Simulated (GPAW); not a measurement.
# TiAl3 (Pm-3m) in GPAW: notebook

One crystal, TiAl3, is run at these levels: PBEsol, PBEsol+D3; tasks: relaxation of cell and atoms.

All numbers are computed with GPAW 26.7.0; they aren't measurements. Logs are shortened: lines on timing, memory, paths and dates and some standing lists are left out, and cuts for length are marked. The log counts tension as positive stress, the text compression.

## (1) The structure

It takes space group Pm-3m (No. 221, cubic). Conventional cell: a = 3.956 Å, b = 3.956 Å, c = 3.956 Å, α = 90.00°, β = 90.00°, γ = 90.00°. Ti (site symmetry m-3m) has 12 Al at 2.80 Å as nearest neighbours. Al (site symmetry 4/mmm) has 4 Ti at 2.80 Å and 8 Al at 2.80 Å as nearest neighbours.

The cell comes from a database or a generator and needn't be the stable form of this composition.

## (2) Relaxation of cell and atoms, PBEsol

Contents of run.py:

```python
from ase import Atoms
from ase.filters import FrechetCellFilter
from ase.io import write
from ase.optimize import BFGS
from gpaw import GPAW, PW, setup_paths

setup_paths.insert(0, '.')

atoms = Atoms(['Ti', 'Al', 'Al', 'Al'],
              cell=[[3.95567125, 0.0, 0.0],
                    [0.0, 3.95567125, 0.0],
                    [0.0, 0.0, 3.95567125]],
              scaled_positions=[[0.0, 0.0, 0.0],
                                [0.0, 0.5, 0.5],
                                [0.5, 0.0, 0.5],
                                [0.5, 0.5, 0.0]],
              pbc=True)

calc = GPAW(mode=PW(600),
            xc='PBEsol',
            kpts={'size': (7, 7, 7), 'gamma': True},
            occupations={'name': 'fermi-dirac', 'width': 0.05},
            nbands=23,
            convergence={'density': 1e-05, 'forces': 0.0001},
            maxiter=150,
            txt='gpaw.txt')
atoms.calc = calc
opt = BFGS(FrechetCellFilter(atoms), trajectory='relax.traj', logfile='-')
done = opt.run(fmax=0.02, steps=60)
calc.write('gs.gpw')
write('result.traj', atoms)
print('Converged:', done)
print('Cell:', atoms.cell.cellpar().round(4))
print('Volume:', round(atoms.get_volume(), 4))
print(atoms.get_scaled_positions().round(5))
```

Potentials or basis: PAW data sets generated in the run's folder for this functional, pw.

On the command line:

```
$ gpaw-setup -f PBEsol Al Ti
$ OMP_NUM_THREADS=1 python run.py
```

gpaw.txt:

```text
__  _  _
 | _ |_)|_||  |
 |__||  | ||/\| - 26.7.0

Input parameters:
  mode=PW(ecut=600.0),
  convergence={'density': 1e-05, 'forces': 0.0001},
  kpts=MonkhorstPack(size=(7, 7, 7), gamma=True),
  maxiter=150,
  nbands=23,
  occupations=Occupations(name='fermi-dirac', width=0.05),
  xc=XC(name='PBEsol')

Diagonalizing LCAO Hamiltonian
Converting LCAO to pw mode
   .---------.
  /|         |
 * |         |
 | |         |
 |Al         |
 | .--Al-----.
 |/    Al   /
 Ti--------*

Atoms  # Å, Bohr magnetons
|   | symbol |        x |        y |        z |    initial magnetic moments |
|---|--------|----------|----------|----------|-----------------------------|
| 0 |     Ti | 0.000000 | 0.000000 | 0.000000 | ( 0.0000,  0.0000,  0.0000) |
| 1 |     Al | 0.000000 | 1.977836 | 1.977836 | ( 0.0000,  0.0000,  0.0000) |
| 2 |     Al | 1.977836 | 0.000000 | 1.977836 | ( 0.0000,  0.0000,  0.0000) |
| 3 |     Al | 1.977836 | 1.977836 | 0.000000 | ( 0.0000,  0.0000,  0.0000) |

Unit cell  # Å
| periodic |        x |        y |        z |  lengths |    angles |
|----------|----------|----------|----------|----------|-----------|
|      yes | 3.955671 | 0.000000 | 0.000000 | 3.955671 | 90.000000 |
|      yes | 0.000000 | 3.955671 | 0.000000 | 3.955671 | 90.000000 |
|      yes | 0.000000 | 0.000000 | 3.955671 | 3.955671 | 90.000000 |

Number of symmetries: 48
Symmetry operations  # r_c * U_cc + t_c -> r_c
|    | kind |            matrix            |
|----|------|------------------------------|
|  0 |  E   |  1, 0, 0,  0, 1, 0,  0, 0, 1 |
|  1 |  σ   |  1, 0, 0,  0, 1, 0,  0, 0,-1 |
|  2 |  σ   |  1, 0, 0,  0, 0, 1,  0, 1, 0 |
|  3 |  C4  |  1, 0, 0,  0, 0, 1,  0,-1, 0 |
|  4 |  C4  |  1, 0, 0,  0, 0,-1,  0, 1, 0 |
|  5 |  σ   |  1, 0, 0,  0, 0,-1,  0,-1, 0 |
|  6 |  σ   |  1, 0, 0,  0,-1, 0,  0, 0, 1 |
|  7 |  C2  |  1, 0, 0,  0,-1, 0,  0, 0,-1 |
|  8 |  σ   |  0, 1, 0,  1, 0, 0,  0, 0, 1 |
|  9 |  C2  |  0, 1, 0,  1, 0, 0,  0, 0,-1 |
| 10 |  C3  |  0, 1, 0,  0, 0, 1,  1, 0, 0 |
| 11 |  S6  |  0, 1, 0,  0, 0, 1, -1, 0, 0 |
| 12 |  S6  |  0, 1, 0,  0, 0,-1,  1, 0, 0 |
| 13 |  C3  |  0, 1, 0,  0, 0,-1, -1, 0, 0 |
| 14 |  C4  |  0, 1, 0, -1, 0, 0,  0, 0, 1 |
| 15 |  S4  |  0, 1, 0, -1, 0, 0,  0, 0,-1 |
| 16 |  C3  |  0, 0, 1,  1, 0, 0,  0, 1, 0 |
| 17 |  S6  |  0, 0, 1,  1, 0, 0,  0,-1, 0 |
| 18 |  σ   |  0, 0, 1,  0, 1, 0,  1, 0, 0 |
| 19 |  C4  |  0, 0, 1,  0, 1, 0, -1, 0, 0 |
| 20 |  C2  |  0, 0, 1,  0,-1, 0,  1, 0, 0 |
| 21 |  S4  |  0, 0, 1,  0,-1, 0, -1, 0, 0 |
| 22 |  S6  |  0, 0, 1, -1, 0, 0,  0, 1, 0 |
| 23 |  C3  |  0, 0, 1, -1, 0, 0,  0,-1, 0 |
| 24 |  S6  |  0, 0,-1,  1, 0, 0,  0, 1, 0 |
| 25 |  C3  |  0, 0,-1,  1, 0, 0,  0,-1, 0 |
[... 188 lines left out ...]
Fermi level: 8.480
Eigenvalues  # (at kpt = [0.000, 0.000, 0.000])
| band index |      eig [eV] | occ [0-2] |
|------------|---------------|-----------|
|          0 |       -48.294 |     2.000 |
|        ... |               |           |
|          2 |       -24.713 |     2.000 |
|          3 |       -24.713 |     2.000 |
|          4 |        -2.421 |     2.000 |
|          5 |         5.298 |     2.000 |
|          6 |         5.298 |     2.000 |
|          7 |         6.236 |     2.000 |
[... 8 lines left out ...]
|         16 |        14.114 |     0.000 |
|         17 |        14.114 |     0.000 |
|        ... |               |           |
|         22 |        17.114 |     0.000 |

No gap
No difference between direct/indirect transitions

Stress tensor  # eV/Ang^3
|        x |        y |        z |
|----------|----------|----------|
| 0.002841 | 0.000000 | 0.000000 |
| 0.000000 | 0.002841 | 0.000000 |
| 0.000000 | 0.000000 | 0.002841 |

Forces  # eV/Ang
|       x |       y |       z |
|---------|---------|---------|
| 0.00000 | 0.00000 | 0.00000 |  # Ti   0
| 0.00000 | 0.00000 | 0.00000 |  # Al   1
| 0.00000 | 0.00000 | 0.00000 |  # Al   2
| 0.00000 | 0.00000 | 0.00000 |  # Al   3

Interpolating wave functions to new cell
   .---------.
  /|         |
 * |         |
 | |         |
 |Al         |
 | .--Al-----.
 |/    Al   /
 Ti--------*

Atoms  # Å, Bohr magnetons
|   | symbol |        x |        y |        z |    initial magnetic moments |
|---|--------|----------|----------|----------|-----------------------------|
| 0 |     Ti | 0.000000 | 0.000000 | 0.000000 | ( 0.0000,  0.0000,  0.0000) |
| 1 |     Al | 0.000000 | 1.977525 | 1.977525 | ( 0.0000,  0.0000,  0.0000) |
| 2 |     Al | 1.977525 | 0.000000 | 1.977525 | ( 0.0000,  0.0000,  0.0000) |
| 3 |     Al | 1.977525 | 1.977525 | 0.000000 | ( 0.0000,  0.0000,  0.0000) |

Unit cell  # Å
| periodic |        x |        y |        z |  lengths |    angles |
|----------|----------|----------|----------|----------|-----------|
|      yes | 3.955050 | 0.000000 | 0.000000 | 3.955050 | 90.000000 |
|      yes | 0.000000 | 3.955050 | 0.000000 | 3.955050 | 90.000000 |
|      yes | 0.000000 | 0.000000 | 3.955050 | 3.955050 | 90.000000 |

Number of symmetries: 48
Symmetry operations  # r_c * U_cc + t_c -> r_c
|    | kind |            matrix            |
|----|------|------------------------------|
|  0 |  E   |  1, 0, 0,  0, 1, 0,  0, 0, 1 |
|  1 |  σ   |  1, 0, 0,  0, 1, 0,  0, 0,-1 |
|  2 |  σ   |  1, 0, 0,  0, 0, 1,  0, 1, 0 |
|  3 |  C4  |  1, 0, 0,  0, 0, 1,  0,-1, 0 |
|  4 |  C4  |  1, 0, 0,  0, 0,-1,  0, 1, 0 |
|  5 |  σ   |  1, 0, 0,  0, 0,-1,  0,-1, 0 |
|  6 |  σ   |  1, 0, 0,  0,-1, 0,  0, 0, 1 |
|  7 |  C2  |  1, 0, 0,  0,-1, 0,  0, 0,-1 |
|  8 |  σ   |  0, 1, 0,  1, 0, 0,  0, 0, 1 |
|  9 |  C2  |  0, 1, 0,  1, 0, 0,  0, 0,-1 |
| 10 |  C3  |  0, 1, 0,  0, 0, 1,  1, 0, 0 |
| 11 |  S6  |  0, 1, 0,  0, 0, 1, -1, 0, 0 |
| 12 |  S6  |  0, 1, 0,  0, 0,-1,  1, 0, 0 |
| 13 |  C3  |  0, 1, 0,  0, 0,-1, -1, 0, 0 |
| 14 |  C4  |  0, 1, 0, -1, 0, 0,  0, 0, 1 |
| 15 |  S4  |  0, 1, 0, -1, 0, 0,  0, 0,-1 |
| 16 |  C3  |  0, 0, 1,  1, 0, 0,  0, 1, 0 |
| 17 |  S6  |  0, 0, 1,  1, 0, 0,  0,-1, 0 |
| 18 |  σ   |  0, 0, 1,  0, 1, 0,  1, 0, 0 |
| 19 |  C4  |  0, 0, 1,  0, 1, 0, -1, 0, 0 |
| 20 |  C2  |  0, 0, 1,  0,-1, 0,  1, 0, 0 |
| 21 |  S4  |  0, 0, 1,  0,-1, 0, -1, 0, 0 |
| 22 |  S6  |  0, 0, 1, -1, 0, 0,  0, 1, 0 |
| 23 |  C3  |  0, 0, 1, -1, 0, 0,  0,-1, 0 |
| 24 |  S6  |  0, 0,-1,  1, 0, 0,  0, 1, 0 |
| 25 |  C3  |  0, 0,-1,  1, 0, 0,  0,-1, 0 |
[... 185 lines left out ...]
Fermi level: 8.485
Eigenvalues  # (at kpt = [0.000, 0.000, 0.000])
| band index |      eig [eV] | occ [0-2] |
|------------|---------------|-----------|
|          0 |       -48.288 |     2.000 |
|        ... |               |           |
|          2 |       -24.708 |     2.000 |
|          3 |       -24.708 |     2.000 |
|          4 |        -2.419 |     2.000 |
|          5 |         5.302 |     2.000 |
|          6 |         5.302 |     2.000 |
|          7 |         6.241 |     2.000 |
[... 8 lines left out ...]
|         16 |        14.121 |     0.000 |
|         17 |        14.121 |     0.000 |
|        ... |               |           |
|         22 |        17.122 |     0.000 |

No gap
No difference between direct/indirect transitions

Stress tensor  # eV/Ang^3
|         x |         y |        z |
|-----------|-----------|----------|
|  0.002515 | -0.000000 | 0.000000 |
| -0.000000 |  0.002515 | 0.000000 |
|  0.000000 |  0.000000 | 0.002515 |

Forces  # eV/Ang
|       x |        y |       z |
|---------|----------|---------|
| 0.00000 | -0.00000 | 0.00000 |  # Ti   0
| 0.00000 |  0.00000 | 0.00000 |  # Al   1
| 0.00000 | -0.00000 | 0.00000 |  # Al   2
| 0.00000 |  0.00000 | 0.00000 |  # Al   3

Interpolating wave functions to new cell

         Al
            Al
              Al
       Ti

Atoms  # Å, Bohr magnetons
|   | symbol |        x |         y |         z |    initial magnetic moments |
|---|--------|----------|-----------|-----------|-----------------------------|
| 0 |     Ti | 0.000000 | -0.000000 | -0.000000 | ( 0.0000,  0.0000,  0.0000) |
| 1 |     Al | 0.000000 |  1.975142 |  1.975142 | ( 0.0000,  0.0000,  0.0000) |
| 2 |     Al | 1.975142 |  0.000000 |  1.975142 | ( 0.0000,  0.0000,  0.0000) |
| 3 |     Al | 1.975142 |  1.975142 |  0.000000 | ( 0.0000,  0.0000,  0.0000) |

Unit cell  # Å
| periodic |        x |        y |        z |  lengths |    angles |
|----------|----------|----------|----------|----------|-----------|
|      yes | 3.950284 | 0.000000 | 0.000000 | 3.950284 | 90.000000 |
|      yes | 0.000000 | 3.950284 | 0.000000 | 3.950284 | 90.000000 |
|      yes | 0.000000 | 0.000000 | 3.950284 | 3.950284 | 90.000000 |

Number of symmetries: 48
Symmetry operations  # r_c * U_cc + t_c -> r_c
|    | kind |            matrix            |
|----|------|------------------------------|
|  0 |  E   |  1, 0, 0,  0, 1, 0,  0, 0, 1 |
|  1 |  σ   |  1, 0, 0,  0, 1, 0,  0, 0,-1 |
|  2 |  σ   |  1, 0, 0,  0, 0, 1,  0, 1, 0 |
|  3 |  C4  |  1, 0, 0,  0, 0, 1,  0,-1, 0 |
|  4 |  C4  |  1, 0, 0,  0, 0,-1,  0, 1, 0 |
|  5 |  σ   |  1, 0, 0,  0, 0,-1,  0,-1, 0 |
|  6 |  σ   |  1, 0, 0,  0,-1, 0,  0, 0, 1 |
|  7 |  C2  |  1, 0, 0,  0,-1, 0,  0, 0,-1 |
|  8 |  σ   |  0, 1, 0,  1, 0, 0,  0, 0, 1 |
|  9 |  C2  |  0, 1, 0,  1, 0, 0,  0, 0,-1 |
| 10 |  C3  |  0, 1, 0,  0, 0, 1,  1, 0, 0 |
| 11 |  S6  |  0, 1, 0,  0, 0, 1, -1, 0, 0 |
| 12 |  S6  |  0, 1, 0,  0, 0,-1,  1, 0, 0 |
| 13 |  C3  |  0, 1, 0,  0, 0,-1, -1, 0, 0 |
| 14 |  C4  |  0, 1, 0, -1, 0, 0,  0, 0, 1 |
| 15 |  S4  |  0, 1, 0, -1, 0, 0,  0, 0,-1 |
| 16 |  C3  |  0, 0, 1,  1, 0, 0,  0, 1, 0 |
| 17 |  S6  |  0, 0, 1,  1, 0, 0,  0,-1, 0 |
| 18 |  σ   |  0, 0, 1,  0, 1, 0,  1, 0, 0 |
| 19 |  C4  |  0, 0, 1,  0, 1, 0, -1, 0, 0 |
| 20 |  C2  |  0, 0, 1,  0,-1, 0,  1, 0, 0 |
| 21 |  S4  |  0, 0, 1,  0,-1, 0, -1, 0, 0 |
| 22 |  S6  |  0, 0, 1, -1, 0, 0,  0, 1, 0 |
| 23 |  C3  |  0, 0, 1, -1, 0, 0,  0,-1, 0 |
| 24 |  S6  |  0, 0,-1,  1, 0, 0,  0, 1, 0 |
| 25 |  C3  |  0, 0,-1,  1, 0, 0,  0,-1, 0 |
[... 186 lines left out ...]
Fermi level: 8.523
Eigenvalues  # (at kpt = [0.000, 0.000, 0.000])
| band index |      eig [eV] | occ [0-2] |
|------------|---------------|-----------|
|          0 |       -48.242 |     2.000 |
|        ... |               |           |
|          2 |       -24.663 |     2.000 |
|          3 |       -24.663 |     2.000 |
|          4 |        -2.403 |     2.000 |
|          5 |         5.331 |     2.000 |
|          6 |         5.331 |     2.000 |
|          7 |         6.275 |     2.000 |
[... 8 lines left out ...]
|         16 |        14.176 |     0.000 |
|         17 |        14.176 |     0.000 |
|        ... |               |           |
|         22 |        17.190 |     0.000 |

No gap
No difference between direct/indirect transitions

Stress tensor  # eV/Ang^3
|         x |         y |         z |
|-----------|-----------|-----------|
| -0.000007 |  0.000000 |  0.000000 |
|  0.000000 | -0.000007 |  0.000000 |
|  0.000000 |  0.000000 | -0.000007 |

Forces  # eV/Ang
|        x |       y |       z |
|----------|---------|---------|
|  0.00000 | 0.00000 | 0.00000 |  # Ti   0
| -0.00000 | 0.00000 | 0.00000 |  # Al   1
|  0.00000 | 0.00000 | 0.00000 |  # Al   2
|  0.00000 | 0.00000 | 0.00000 |  # Al   3

# Writing to gs.gpw (mode='')
```

It took 41 s on 1 thread of Arm Neoverse V2, shared host; peak memory 0.2 GiB.

What came out:

| Property | Result |
| --- | --- |
| Free energy | -20.9423 eV |
| Relaxed volume | 15.41 Å³/atom |
| Relaxed cell | a = 3.950 Å, b = 3.950 Å, c = 3.950 Å, α = 90.00°, β = 90.00°, γ = 90.00° |
| Space group after relaxing (to 0.05 Å) | Pm-3m (No. 221) |
| Energy gained by relaxing | 0.0 meV/atom |
| Ionic steps | 3 |
| Pressure after relaxing | 0.0 GPa |
| Band gap on the k mesh | none (metal or under the smearing width) |

Final structure:
```cif
data_structure
_symmetry_space_group_name_H-M 'P 1'
_symmetry_Int_Tables_number 1
_cell_length_a 3.9503
_cell_length_b 3.9503
_cell_length_c 3.9503
_cell_angle_alpha 90.000
_cell_angle_beta 90.000
_cell_angle_gamma 90.000
_cell_volume 61.64
loop_
_atom_site_label
_atom_site_type_symbol
_atom_site_fract_x
_atom_site_fract_y
_atom_site_fract_z
_atom_site_occupancy
Ti1 Ti 0.00000 0.00000 0.00000 1
Al1 Al 0.00000 0.50000 0.50000 1
Al2 Al 0.50000 0.00000 0.50000 1
Al3 Al 0.50000 0.50000 0.00000 1
```

Levels at points of the mesh, in eV from the Fermi level:
| k point | band 7 | band 8 | band 9 | band 10 | band 11 | band 12 | band 13 | band 14 |
| --- | --- | --- | --- | --- | --- | --- | --- | --- |
| (0.00, 0.00, 0.00) | -3.19 | -2.25 | -2.25 | -2.25 | 0.09 | 0.09 | 0.09 | 0.62 |

Caveat: the real-space grid changes only in steps as the cell moves.

## (3) Relaxation of cell and atoms, PBEsol+D3

Changes to run.py since step 2:

```diff
@@ -1,2 +1,3 @@
 from ase import Atoms
+from ase.calculators.mixing import SumCalculator
 from ase.filters import FrechetCellFilter
@@ -4,2 +5,3 @@
 from ase.optimize import BFGS
+from dftd3.ase import DFTD3
 from gpaw import GPAW, PW, setup_paths
@@ -26,3 +28,3 @@
             txt='gpaw.txt')
-atoms.calc = calc
+atoms.calc = SumCalculator([calc, DFTD3(method='pbesol', damping='d3zero')])
 opt = BFGS(FrechetCellFilter(atoms), trajectory='relax.traj', logfile='-')
```

Potentials or basis: PAW data sets generated in the run's folder for this functional, pw.

On the command line:

```
$ gpaw-setup -f PBEsol Al Ti
$ OMP_NUM_THREADS=1 python run.py
```

Wall time 45 s (1 thread of Arm Neoverse V2, shared host); peak memory 0.2 GiB.

It converged, with:

* Free energy: -21.8131 eV
* Relaxed volume: 15.01 Å³/atom
* Relaxed cell: a = 3.916 Å, b = 3.916 Å, c = 3.916 Å, α = 90.00°, β = 90.00°, γ = 90.00°
* Space group after relaxing (to 0.05 Å): Pm-3m (No. 221)
* Energy gained by relaxing: 4.0 meV/atom
* Ionic steps: 3
* Pressure after relaxing: 0.1 GPa
* Band gap on the k mesh: none (metal or under the smearing width)
* Dispersion energy per atom: -0.222 eV

The path:
```tsv
step	energy change (eV)	largest force (eV/Å)	pressure (GPa)	volume (Å³)
1	0.0000	0.0000	-3.23	61.90
2	-0.0037	0.0000	-2.88	61.69
3	-0.0160	0.0000	0.10	60.05
```

Final structure:
```
Ti Al
1.0
     3.91591    0.00000    0.00000
     0.00000    3.91591    0.00000
     0.00000    0.00000    3.91591
Ti Al
1 3
Direct
  0.00000 0.00000 0.00000
  0.00000 0.50000 0.50000
  0.50000 0.00000 0.50000
  0.50000 0.50000 0.00000
```

Levels at points of the mesh, in eV from the Fermi level:
```
           k point  band 8  band 9  band 10  band 11  band 12  band 13
(0.00, 0.00, 0.00)   -2.27   -2.27    -2.27     0.08     0.08     0.08
```

Caveat: the real-space grid changes only in steps as the cell moves; pairwise dispersion overbinds metals, which lowers pressure and volume.
